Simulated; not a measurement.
# InP3 — field gradients at the nuclei

The cell is an entry of the Crystallography Open Database (COD), atoms as given.

Space group R-3m:H (No. 166); a = 7.4490, c = 9.8850 Å, γ = 120.00°.

```csv
site,Wyckoff,site symmetry,x,y,z
In,6c,3m,0.0000,0.0000,0.2755
P,18h,.m,0.1850,0.8150,0.6113
```

One atom of each set is listed; the run and its k-mesh use a cell of 8 atoms with edges of 5.42, 5.42, 5.42 Å.

Method: Kohn–Sham DFT, PBE, plane waves and PAW, scalar-relativistic, 420 eV cutoff, Γ-centred 8×8×8 k-points, Fermi–Dirac smearing 0.02 eV.

C_Q = eQV_zz/h, which is 24.18 MHz for Q = 1 b and V_zz = 10²¹ V/m²; η = (V_xx − V_yy)/V_zz.

In-115: I = 9/2, Q = 772.0 mb. Q values from Pyykkö, Mol. Phys. 116, 1328 (2018).

```tsv
site	atoms	first shell	V_xx, V_yy, V_zz (10²¹ V/m²)	η	C_Q (MHz)
In	2	6 P at 2.64–2.90 Å	-3.08, -3.08, 6.16	0.00	115
P	6	2 P at 2.20 Å, 1 In at 2.64 Å; also 1 In at 2.90 Å	0.26, 4.49, -4.75	0.89	–
```

An axis of threefold or higher order runs through In, so V_zz lies along it and η is zero. The structure holds P–P bonds (2.20 Å).

P has no stable isotope with a ground-state quadrupole moment in the table, so no C_Q is given.

The run finds no gap above 0.1 eV (a metal, or nearly one), so the gradients can move by 10 % or more with the k-mesh. Without spin–orbit coupling (the program notes it for In) the gradients can shift by some per cent, and by up to a factor of two, as the program warns.

Run time: the run behind this (8 atoms in its input) took 21 s of wall time on one thread of Intel Xeon Platinum 8488C (Sapphire Rapids), with a peak memory of 0.66 GiB. The command was `dft run input.yaml --threads 1 --pin off --max-ram 3072MiB --backend cpu --events-out ev --progress --plain --runs-dir out`. The host was shared, and the program was a development build.
